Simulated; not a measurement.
# CdAg: what symmetry allows forces and stress to be

```xyz
2
Lattice="4.8963 0.0000 -0.0084 -0.0048 1.5011 2.7273 -0.0048 -1.5011 2.7273" Properties=species:S:1:pos:R:3 pbc="T T T"
Cd    2.5832    0.0000    3.6592
Ag   -0.1445    0.0000    1.7911
```

These are results of DFT PBE, scalar-relativistic, plane waves, PAW, not measurements.

Plane waves to 420 eV, a k mesh through Γ of 10×16×16 on the computed 2-atom cell and Gaussian smearing (0.10 eV); no spin polarisation.

This distorted cell has space group Cm, with 2 operations.

Q: Without a calculation: in which directions can each atom feel a force?

A: A force must be left unchanged by every operation that keeps its atom in place, so it lies in the space that those operations leave fixed. Atoms that the group maps onto each other feel forces of one size.
```json
{"atom": "Cd1", "site symmetry": "m", "operations at the site": "2", "equivalent to atom": "1", "allowed force (Cartesian)": "in the plane normal to (0.00, 1.00, 0.00)"}
{"atom": "Ag2", "site symmetry": "m", "operations at the site": "2", "equivalent to atom": "2", "allowed force (Cartesian)": "in the plane normal to (0.00, 1.00, 0.00)"}
```

That leaves 4 independent force components of 6, tied by 2 conditions that the forces sum to zero, so 2 remain. A relaxation in this cell that keeps the symmetry moves the atoms in these directions alone.

Q: And the stress tensor?

A: It must be invariant under the point group, which leaves 4 independent components: yz, xy vanish.

Q: Do the computed values obey this?

A: Yes. Forces (eV/Å):
```
Cd1 -1.183  0.000 -0.132
Ag2  1.183  0.000  0.132
```

Stress (GPa, compression positive, xx yy zz yz xz xy): 1.64 2.60 0.03 0.00 1.04 0.00. The program imposes the same operations on density, forces and stress, so this confirms the analysis and is no independent test of the calculation.

Timing: the PBE single point behind this (2 atoms in its input) needed 81 s on one thread (processor not recorded). The program was a development build.
